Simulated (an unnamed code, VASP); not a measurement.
# InSe: VASP beside the unnamed code

One calculation is typed for both programs; each brings its own data sets and cutoff. How far apart do they land?

Method: plane waves, with VASP 6.6.1 beside it; band structure at LDA, band structure at BLYP and band structure at PBEsol, spin-orbit coupling, in the unnamed code.

### 1. The structure

The structure is hexagonal, space group P-6m2 (No. 187). The conventional cell has a = 4.047 Å, b = 4.047 Å, c = 18.052 Å, α = 90.00°, β = 90.00°, γ = 120.00°. In has 3 Se at 2.65 Å and 1 In at 2.79 Å nearest. Nearest to Se lie 3 In at 2.65 Å. Nearest to Se lie 3 In at 2.65 Å. Farther neighbours and most contacts between anions are not listed.

### 2. The unnamed code: band structure, LDA

The unnamed code runs on its default PAW (the set named soft_2) files.

The same path points are solved in both programs, so levels can be compared one by one.

File input.yaml:

```yaml
crystal:
  lattice:
    - [4.0473293151, 0.0, 0.0]
    - [-2.0236646576, 3.5050900044, 0.0]
    - [0.0, 0.0, 18.05206491]
  atoms:
    - { symbol: In, position: [0.0, 0.0, 0.57739368] }
    - { symbol: In, position: [0.0, 0.0, 0.42260632] }
    - { symbol: In, position: [0.33333333, 0.66666667, 0.92260951] }
    - { symbol: In, position: [0.33333333, 0.66666667, 0.07739049] }
    - { symbol: Se, position: [0.66666667, 0.33333333, 0.85300007] }
    - { symbol: Se, position: [0.66666667, 0.33333333, 0.14699993] }
    - { symbol: Se, position: [0.33333333, 0.66666667, 0.64701572] }
    - { symbol: Se, position: [0.33333333, 0.66666667, 0.35298428] }
hamiltonian:
  xc: lda
  pseudopotentials: { kind: paw }
kpoints:
  mp_grid: { grid: [4, 4, 1] }
  band_path:
    path:
      - [0.0, 0.0, 0.0]
      - [0.13636, 0.0, 0.0]
      - [0.31818, 0.0, 0.0]
      - [0.5, 0.0, 0.0]
      - [0.4697, 0.06061, 0.0]
      - [0.40909, 0.18182, 0.0]
      - [0.34848, 0.30303, 0.0]
      - [0.30303, 0.30303, 0.0]
      - [0.18182, 0.18182, 0.0]
      - [0.06061, 0.06061, 0.0]
      - [0.0, 0.0, 0.0]
      - [0.0, 0.0, 0.18182]
      - [0.0, 0.0, 0.36364]
      - [0.0, 0.0, 0.5]
      - [0.13636, 0.0, 0.5]
      - [0.31818, 0.0, 0.5]
      - [0.5, 0.0, 0.5]
      - [0.4697, 0.06061, 0.5]
      - [0.40909, 0.18182, 0.5]
      - [0.34848, 0.30303, 0.5]
      - [0.30303, 0.30303, 0.5]
      - [0.18182, 0.18182, 0.5]
      - [0.06061, 0.06061, 0.5]
      - [0.5, 0.0, 0.5]
      - [0.5, 0.0, 0.31818]
      - [0.5, 0.0, 0.13636]
      - [0.5, 0.0, 0.0]
      - [0.33333, 0.33333, 0.13636]
      - [0.33333, 0.33333, 0.31818]
      - [0.33333, 0.33333, 0.5]
    npoints: 1
scf:
  occupations: { method: gaussian, width: 0.02 }
  n_extra_bands: 10
output:
  forces: true
  stress: true
  eigenvalues: true
```

Run with:

```bash
$ dft run input.yaml --threads 4 --pin off --max-ram 9216MiB --backend cpu --events-out ev --progress --plain --runs-dir out
```

Numbers of over 12 decimals in the logs are rounded to 6 here.

Log:

```text
scf.n_extra_bands = 10 over 58 filled bands (N_el = 116.0): the run solves 68 bands
Engine: dft, aarch64-unknown-linux-gnu
Pseudopotentials: kind: paw
Pseudopotential: In, paw, valence charge 13, recommended cutoff 420 eV (normal), In.paw
Pseudopotential: Se, paw, valence charge 16, recommended cutoff 420 eV (normal), Se.paw
Functional definition: SPW92
  exchange = slater_x
  correlation = pw_c
Crystal: 8 atoms, lattice volume = 256.091 Å³
Basis set: ecut = 420 eV, 4981 PW (Γ)
Bands: 68, of which v1, the nominal top of the filled ones, is band 58 counted from 1 (57 counted from 0)
Symmetry: 12 space group operations
Space group: P-6m2 (ITA 187), of the structure as read, at distance tolerance 6.4e-5 Å
k-points: 4 of 16 (time reversal used)
Non-local potential: In, projectors of the file, l = 0: 2, l = 1: 2, l = 2: 2, l = 3: 2
Non-local potential: Se, projectors of the file, l = 0: 2, l = 1: 2, l = 2: 3, l = 3: 1
PAW form: soft (Blöchl's): semilocal exchange-correlation on the pseudo side does not see the compensation charge
PAW frozen core: In, regenerated for the run's functional, and the local potential with it (the file was generated under x = pbe(κ = 0.804, μ = 0.219515), c = pbe(β = 0.066725))
PAW frozen core: Se, regenerated for the run's functional, and the local potential with it (the file was generated under x = pbe(κ = 0.804, μ = 0.219515), c = pbe(β = 0.066725))
PAW one-centre angular grid: In, 590 points (default); XC on 64 Gauss nodes
PAW one-centre angular grid: Se, 590 points (default); XC on 64 Gauss nodes
Initial density: superposition of atomic densities (neutral atoms: chi_scale 0, normalization atom), corrected by the library's trained network
Initial wavefunctions: pseudopotential atomic-orbital guess
Functional: x = slater, c = lda
SCF iter   1: F=—  HF=-43365.128890 eV  |F-HF|=—  |Δ(HF+E_count)|=         —  Δρ=6.24e-3  dr2=8.29e-2  ethr=1.77e-3  ⟨swp⟩=6.8  Hψ=1095  notcnv=0
preconditioner: auto → Resta (q_TF=auto, 2.391 Å⁻¹)  ε∞=3.3  [insulator: Δε(μ)=0.483 eV  Ē_g=13.298 eV  σ=0.020 eV  W_gap=1.00  n_scr=66 (ndim 8)  ℏωp=20.2 eV  f_vac=0.164  D(μ)=0.00/eV (n_scr^D=0)  ε∞_Penn≈3.3]
SCF iter   2: F=—  HF=-43365.106214 eV  |F-HF|=—  |Δ(HF+E_count)|=   2.27e-2  Δρ=2.54e-3  dr2=9.00e-3  ethr=7.14e-5  ⟨swp⟩=2.2  Hψ=488  notcnv=0  defer=22
SCF iter   3: F=—  HF=-43365.104305 eV  |F-HF|=—  |Δ(HF+E_count)|=   1.91e-3  Δρ=7.49e-4  dr2=1.24e-3  ethr=7.76e-6  ⟨swp⟩=2.0  Hψ=415  notcnv=0  defer=22
SCF iter   4: F=—  HF=-43365.104153 eV  |F-HF|=—  |Δ(HF+E_count)|=   1.52e-4  Δρ=2.20e-4  dr2=1.41e-4  ethr=1.06e-6  ⟨swp⟩=2.0  Hψ=302  notcnv=0  defer=22
SCF iter   5: F=—  HF=-43365.104153 eV  |F-HF|=—  |Δ(HF+E_count)|=   4.86e-7  Δρ=4.65e-5  dr2=7.55e-6  ethr=1.21e-7  ⟨swp⟩=2.0  Hψ=291  notcnv=0  defer=22
SCF iter   6: F=—  HF=-43365.104143 eV  |F-HF|=—  |Δ(HF+E_count)|=   9.15e-6  Δρ=9.86e-6  dr2=4.60e-7  ethr=6.51e-9  ⟨swp⟩=2.5  Hψ=384  notcnv=0  defer=22
SCF iter   7: F=-43365.104144 eV  HF=-43365.104144 eV  |F-HF|=1.86e-8  |Δ(HF+E_count)|=   1.24e-7  Δρ=3.07e-6  dr2=3.69e-8  ethr=8.62e-11  ⟨swp⟩=9.0  Hψ=1186  notcnv=0
SCF 1 converged in 7 iterations: F = -43365.104144 eV  dr2 = 3.69e-8
  greatest PAW one-centre occupation: 1.000 electrons in one spin orbital (limit 2), on the Se atom at site 7 (counted from 0), in its partial waves of l = 2
NSCF: frozen V_eff on 30 k-points
SCF converged after 7 iterations
Free energy (F): -43365.104144 eV
Harris-Foulkes:  -43365.104144 eV  (|F-HF|=1.86e-8)
Internal energy: -43365.104144 eV  (E = F + TS)
E sigma→0 (E₀):  -43365.104144 eV
Fermi energy:    5.880188 eV
--- Per-component energies (eV) ---
  E_band       = -1988.393439
  E_kinetic    = 1448.760273
  E_local      = -17015.019547  (includes V_loc(G=0)·N_el)
  E_nonlocal   = -875.669182
  E_hartree    = 7804.602505
  E_xc         = -1265.496588
  E_vxc        = -794.553185  (∫ρ·V_xc dr)
  E_paw        = -23370.609558  (= ΣΔE_a)
  E_vpaw       = -361.124667  (= ΣTr[D̂ρ^β])
  E_aug_tail   = -0.002354  (compensation charges beyond the density's cutoff)
  E_ewald      = -10101.677288
  E_core_change = 10.007595  (= ΣΔE_core)
  E_smearing   = -0.000000  (= −TS)
  E_closure    = -0.000000  (closes the sum)
  Σ components = -43365.104144   (vs F -43365.104144, Δ=0.00e0)
--- Forces (eV/Å), atoms counted from 1 ---
  atom   1  In    -0.00000000     0.00000000    -0.01539051
  atom   2  In    -0.00000000     0.00000000     0.01539051
  atom   3  In    -0.00000000     0.00000000     0.01593201
  atom   4  In    -0.00000000     0.00000000    -0.01593201
  atom   5  Se     0.00000000    -0.00000000     0.15219615
  atom   6  Se     0.00000000    -0.00000000    -0.15219615
  atom   7  Se     0.00000000    -0.00000000    -0.15118958
  atom   8  Se     0.00000000    -0.00000000     0.15118958
  max |Σ_I F_I| component: 2.78e-17 eV/Å
--- Stress (GPa, compression-positive) ---
       -2.031583       0.000000       0.000000
       -0.000000      -2.031583       0.000000
        0.000000       0.000000      -2.128170
  P = ⅓ Tr σ = -2.0638 GPa (-20.638 kbar)
--- Band table (eV) ---
  k-point 0: bands = [... 54 lower, 4.6561, 4.7060, 4.7060, 5.6339, 6.1265, 6.9829, 7.6795, 7.7267, ... 6 higher]
  k-point 1: bands = [... 54 lower, 4.1184, 4.2010, 4.9333, 5.2569, 7.6358, 7.7776, 7.8254, 8.0919, ... 6 higher]
  k-point 2: bands = [... 54 lower, 3.6942, 3.7790, 4.1477, 4.2818, 7.1833, 7.2386, 7.4208, 7.4828, ... 6 higher]
  k-point 3: bands = [... 54 lower, 3.5291, 3.9364, 4.4403, 4.5490, 7.9649, 8.0449, 8.0839, 8.1792, ... 6 higher]
```

Run time: 7.4 s. Hardware: 4 threads of Arm Neoverse V2, shared host; peak memory 0.85 GiB.

The column dr2 measures how far the density is from self-consistency, as an energy; F and HF (Harris–Foulkes) agree once it is small.

### 3. VASP: band structure, LDA

The same cell, functional (in two slightly different forms), mesh and smearing now go to VASP, with its own data sets and cutoff.

Lines of VASP's logs that name or quote its potential files are left out.

File INCAR:

```
SYSTEM = InSe
PREC = Accurate
ENCUT = 400
EDIFF = 1E-06
NELM = 100
ISMEAR = 0
SIGMA = 0.02
LREAL = .FALSE.
ALGO = Normal
GGA = CA
NBANDS = 59
LORBIT = 11
LWAVE = .FALSE.
LCHARG = .FALSE.
KPAR = 2
NCORE = 4
```

File POSCAR:

```
InSe
1.0
    4.0473293151      0.0000000000      0.0000000000
   -2.0236646576      3.5050900044      0.0000000000
    0.0000000000      0.0000000000     18.0520649100
In Se
4 4
Direct
    0.0000000000      0.0000000000      0.5773936800
    0.0000000000      0.0000000000      0.4226063200
    0.3333333300      0.6666666700      0.9226095100
    0.3333333300      0.6666666700      0.0773904900
    0.6666666700      0.3333333300      0.8530000700
    0.6666666700      0.3333333300      0.1469999300
    0.3333333300      0.6666666700      0.6470157200
    0.3333333300      0.6666666700      0.3529842800
```

File KPOINTS:

```
Automatic mesh
0
Gamma
4 4 1
0 0 0
```

File KPOINTS_OPT:

```
Line mode
12
Line-mode
Reciprocal
  0.00000000   0.00000000   0.00000000 GAMMA
  0.50000000   0.00000000   0.00000000 M

  0.50000000   0.00000000   0.00000000 M
  0.33333333   0.33333333   0.00000000 K

  0.33333333   0.33333333   0.00000000 K
  0.00000000   0.00000000   0.00000000 GAMMA

  0.00000000   0.00000000   0.00000000 GAMMA
  0.00000000   0.00000000   0.50000000 A

  0.00000000   0.00000000   0.50000000 A
  0.50000000   0.00000000   0.50000000 L

  0.50000000   0.00000000   0.50000000 L
  0.33333333   0.33333333   0.50000000 H

  0.33333333   0.33333333   0.50000000 H
  0.00000000   0.00000000   0.50000000 A

  0.50000000   0.00000000   0.50000000 L
  0.50000000   0.00000000   0.00000000 M

  0.33333333   0.33333333   0.00000000 K
  0.33333333   0.33333333   0.50000000 H
```

The projector-augmented-wave data sets are In_d and Se (PBE family, release 64).

Run with:

```bash
$ mpirun -np 8 vasp_std
```

Log:

```text
[banner, memory and clock lines left out]
running    8 mpi-ranks, on    1 nodes
 distrk:  each k-point on    4 cores,    2 groups
 distr:  one band on    4 cores,    1 groups

 POSCAR found type information on POSCAR InSe
 POSCAR found :  2 types and       8 ions
|                                                                             |
|               ----> ADVICE to this user running VASP <----                  |
|                                                                             |
|     You enforced a specific xc type in the INCAR file but a different       |
|     [... a line on the potential file left out ...]
|     I HOPE YOU KNOW WHAT YOU ARE DOING!                                     |
|                                                                             |

 LDA part: xc-table for (Slater(with rela. corr.)+CA(PZ))
 , standard interpolation
 POSCAR, INCAR and KPOINTS ok, starting setup
 FFT: planning ... GRIDC
 FFT: planning ... GRID_SOFT
 FFT: planning ... GRID
 WAVECAR not read
 entering main loop
       N       E                     dE             d eps       ncg     rms          rms(c)
DAV:   1     0.695298289758E+03    0.69530E+03   -0.28382E+04   472   0.117E+03
DAV:   2     0.721922925234E+02   -0.62311E+03   -0.59075E+03   472   0.331E+02
DAV:   3    -0.274419180233E+02   -0.99634E+02   -0.96438E+02   566   0.150E+02
DAV:   4    -0.340831026216E+02   -0.66412E+01   -0.65784E+01   560   0.399E+01
DAV:   5    -0.343370161953E+02   -0.25391E+00   -0.25378E+00   640   0.767E+00    0.983E+00
DAV:   6    -0.332459558286E+02    0.10911E+01   -0.12137E+00   640   0.161E+01    0.562E+00
DAV:   7    -0.331625552092E+02    0.83401E-01   -0.87068E-01   688   0.519E+00    0.141E+00
DAV:   8    -0.331528065563E+02    0.97487E-02   -0.92976E-02   680   0.265E+00    0.115E+00
DAV:   9    -0.331515103455E+02    0.12962E-02   -0.14071E-02   536   0.393E-01    0.603E-01
DAV:  10    -0.331504511474E+02    0.10592E-02   -0.14666E-03   760   0.322E-01    0.192E-01
DAV:  11    -0.331504521662E+02   -0.10188E-05   -0.55420E-04   600   0.161E-01    0.455E-02
DAV:  12    -0.331504471084E+02    0.50578E-05   -0.68605E-05   680   0.698E-02    0.253E-02
DAV:  13    -0.331504499806E+02   -0.28722E-05   -0.91521E-06   512   0.148E-02    0.486E-03
DAV:  14    -0.331504499505E+02    0.30171E-07   -0.70981E-07   336   0.908E-03
   1 F= -.33150450E+02 E0= -.33150450E+02  d E =-.163751E-16
 Start KPOINTS_OPT (optional k-point list driver)
k-point batch [1-4\108]
       N       E                     dE             ncg
DAV:   1     0.896966263387E+03    0.45421E+03      472
DAV:   2    -0.161703021990E+04   -0.25140E+04      472
DAV:   3    -0.205231586154E+04   -0.43529E+03      579
DAV:   4    -0.208030482773E+04   -0.27989E+02      592
DAV:   5    -0.208119934110E+04   -0.89451E+00      640
DAV:   6    -0.208123517942E+04   -0.35838E-01      744
DAV:   7    -0.208123605411E+04   -0.87469E-03      696
DAV:   8    -0.208123608294E+04   -0.28826E-04      744
DAV:   9    -0.208123608367E+04   -0.73450E-06      472
[...]
k-point batch [105-108\108]
       N       E                     dE             ncg
DAV:   1     0.656466126837E+03   -0.80818E+04      472
DAV:   2    -0.178289736471E+04   -0.24394E+04      472
DAV:   3    -0.216892666982E+04   -0.38603E+03      559
DAV:   4    -0.219327352461E+04   -0.24347E+02      600
DAV:   5    -0.219423277148E+04   -0.95925E+00      648
DAV:   6    -0.219427456388E+04   -0.41792E-01      784
DAV:   7    -0.219427498671E+04   -0.42283E-03      704
DAV:   8    -0.219427500930E+04   -0.22592E-04      752
DAV:   9    -0.219427500998E+04   -0.67394E-06      480
```

Hardware: 8 MPI ranks of Intel Xeon 6975P-C (Granite Rapids), shared host.

Parts of OUTCAR (step 3):

```text
ion  position               nearest neighbor table
   1  0.000  0.000  0.577-   7 2.65   7 2.65   7 2.65   2 2.79
   2  0.000  0.000  0.423-   8 2.65   8 2.65   8 2.65   1 2.79
   3  0.333  0.667  0.923-   5 2.65   5 2.65   5 2.65   4 2.79
   4  0.333  0.667  0.077-   6 2.65   6 2.65   6 2.65   3 2.79
   5  0.667  0.333  0.853-   3 2.65   3 2.65   3 2.65
   6  0.667  0.333  0.147-   4 2.65   4 2.65   4 2.65
   7  0.333  0.667  0.647-   1 2.65   1 2.65   1 2.65
   8  0.333  0.667  0.353-   2 2.65   2 2.65   2 2.65

  LATTYP: Found a hexagonal cell.
 ALAT       =     4.0473293151
 C/A-ratio  =     4.4602411874

 Subroutine GETGRP returns: Found 12 space group operations
 (whereof 12 operations were pure point group operations)

The static configuration has the point symmetry D_3h.

 Found      4 irreducible k-points:

   k-points           NKPTS =      4   k-points in BZ     NKDIM =      4   number of bands    NBANDS=     59

   dimension x,y,z NGX =    28 NGY =   28 NGZ =  120
   dimension x,y,z NGXF=    56 NGYF=   56 NGZF=  240

   ENCUT  =  400.0 eV  29.40 Ry    5.42 a.u.   6.60  6.60 29.44*2*pi/ulx,y,z

   NELECT =      76.0000    total number of electrons

 k-points in reciprocal lattice and weights: Automatic mesh
   0.00000000  0.00000000  0.00000000       0.062
   0.25000000  0.00000000  0.00000000       0.375
   0.50000000  0.00000000  0.00000000       0.188
   0.25000000  0.25000000  0.00000000       0.375

 average (electrostatic) potential at core
       1 -97.8480       2 -97.8480       3 -97.8465       4 -97.8465       5 -54.7589
       6 -54.7589       7 -54.7611       8 -54.7611

 E-fermi :   2.8672

 k-point     1 :       0.0000    0.0000    0.0000
  band No.  band energies     occupation
    ...
     34       1.7686      2.00000
     35       1.7686      2.00000
     36       1.8186      2.00000
     37       1.8186      2.00000
     38       2.7551      2.00000
     39       3.2582      0.00000
     40       4.1068      0.00000
     41       4.8004      0.00000
     42       4.8426      0.00000
     43       7.1161      0.00000
    ...

 k-point     2 :       0.2500    0.0000    0.0000
  band No.  band energies     occupation
    ...
     34       1.1621      2.00000
     35       1.2280      2.00000
     36       1.3107      2.00000
     37       2.0528      2.00000
     38       2.3798      2.00000
     39       4.7680      0.00000
     40       4.8896      0.00000
     41       4.9572      0.00000
     42       5.2019      0.00000
     43       6.9385      0.00000
    ...

 k-point     3 :       0.5000    0.0000    0.0000
  band No.  band energies     occupation
    ...
     34       0.7940      2.00000
     35       0.8117      2.00000
     36       0.8867      2.00000
     37       1.2662      2.00000
     38       1.4007      2.00000
     39       4.3126      0.00000
     40       4.3489      0.00000
     41       4.5499      0.00000
     42       4.5931      0.00000
     43       6.2536      0.00000
    ...

  Total       -2.9973440     -2.9973440     -3.1894190      0.0000000      0.0000000     -0.0000000
  in kB      -18.7522145    -18.7522145    -19.9538889      0.0000000      0.0000000     -0.0000000
  external PRESSURE =     -19.1527726 kB  Pullay stress =       0.0000000 kB

  energy-cutoff  :      400.00
  volume of cell :      256.09
      direct lattice vectors                 reciprocal lattice vectors
     4.047329315  0.000000000  0.000000000     0.247076510  0.142649689  0.000000000
    -2.023664658  3.505090004  0.000000000     0.000000000  0.285299379  0.000000000
     0.000000000  0.000000000 18.052064910     0.000000000  0.000000000  0.055395325

 POSITION                                       TOTAL-FORCE (eV/Angst)
 -----------------------------------------------------------------------------------
      0.00000      0.00000     10.42315        -0.000000      0.000000     -0.041585
      0.00000      0.00000      7.62892        -0.000000      0.000000      0.041585
     -0.00000      2.33673     16.65501        -0.000000      0.000000      0.042489
     -0.00000      2.33673      1.39706        -0.000000      0.000000     -0.042489
      2.02366      1.16836     15.39841         0.000000     -0.000000      0.108448
      2.02366      1.16836      2.65365         0.000000     -0.000000     -0.108448
     -0.00000      2.33673     11.67997         0.000000     -0.000000     -0.107727
     -0.00000      2.33673      6.37210        -0.000000     -0.000000      0.107727
 -----------------------------------------------------------------------------------
    total drift:                                0.000018     -0.000010      0.000000

  FREE ENERGIE OF THE ION-ELECTRON SYSTEM (eV)
  ---------------------------------------------------
  free  energy   TOTEN  =       -33.1504499505 eV

  energy  without entropy=      -33.1504499505  energy(sigma->0) =      -33.15044995

 total charge
# of ion       s       p       d       tot
------------------------------------------
    1        0.866   0.671   9.888  11.424
    2        0.866   0.671   9.888  11.424
    3        0.865   0.671   9.888  11.424
    4        0.865   0.671   9.888  11.424
    5        1.475   2.320   0.021   3.816
    6        1.475   2.320   0.021   3.816
    7        1.475   2.320   0.021   3.816
    8        1.475   2.320   0.021   3.816
--------------------------------------------------
tot          9.362  11.963  39.636  60.962

[... 1 further part left out ...]
```

The PAW data sets were made with PBE, though LDA sets exist; this is a small mismatch.

(Part 1 of 3 ends here.)

[Lines on the potential files, build, host, timing and source positions are cut from VASP's logs without a mark.]

[Logs are printed without paths, hosts, clocks, repeated set-up lines and the standing remarks that a program may print on its own settings, such as how far it seeks lower states.]

[Hosts, paths, dates, database ids (printed as entryN), source tags and the programs' standing remarks are cut or masked in the printed files.]

[VASP's PBE data sets in a run with another functional are called a small mismatch above; for pressures it isn't always small: they can move by 1 GPa and more.]
